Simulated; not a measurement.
Convergence of GaNi

```
Ga Ni
1.0
     2.88600    0.00000    0.00000
     0.00000    2.88600    0.00000
     0.00000    0.00000    2.88600
Ga Ni
1 1
Cartesian
  0.0000 0.0000 0.0000
  1.4430 1.4430 1.4430
```

Atom numbers follow the list: Ga1, Ni2.

The geometry is COD entry 1523760, unchecked; take it as a test cell.

All numbers below come from an electronic-structure code, DFT, PBE, PAW with the program's default frozen-core files, scalar-relativistic.

Settings: a Γ-centred 14×14×14 k mesh, Fermi–Dirac smearing of 0.08 eV, cutoff 420 eV, spin-polarised from start moments Ni2 1.5 μB (the moments died away, and the run ended non-magnetic). One setting is then changed at a time.

P includes the program's estimate of the Pulay (finite-basis) term, listed apart; without it the pressure would be far more sensitive to the cutoff.

| PAW cutoff (eV) | free energy less the base's (meV/atom) | P (GPa) | Pulay term in P (GPa) |
| --- | --- | --- | --- |
| 420 (base) | 0.0 | 5.55 | ? |
| 200 | 11595 | 9.85 | 720.69 |
| 250 | 1828 | 5.14 | 159.28 |
| 300 | ? | 7.51 | 28.56 |
| 350 | 10.9 | 5.80 | 2.34 |
| 600 | -2.2 | 5.52 | 0.01 |

What belongs in the row "300", column "free energy less the base's (meV/atom)"?

216.

What belongs in the row "420 (base)", column "Pulay term in P (GPa)"?

0.09.

Cost: 6 timed runs behind this (inputs of 2 atoms) took 3.2 to 22 s of wall time each (median 4.4 s), on one thread (processor not recorded). Launch command of the longest: `dft run input.yaml --threads 1 --pin off --max-ram 3072MiB --backend cpu --events-out ev --progress --plain --runs-dir out`. The program was a development build.
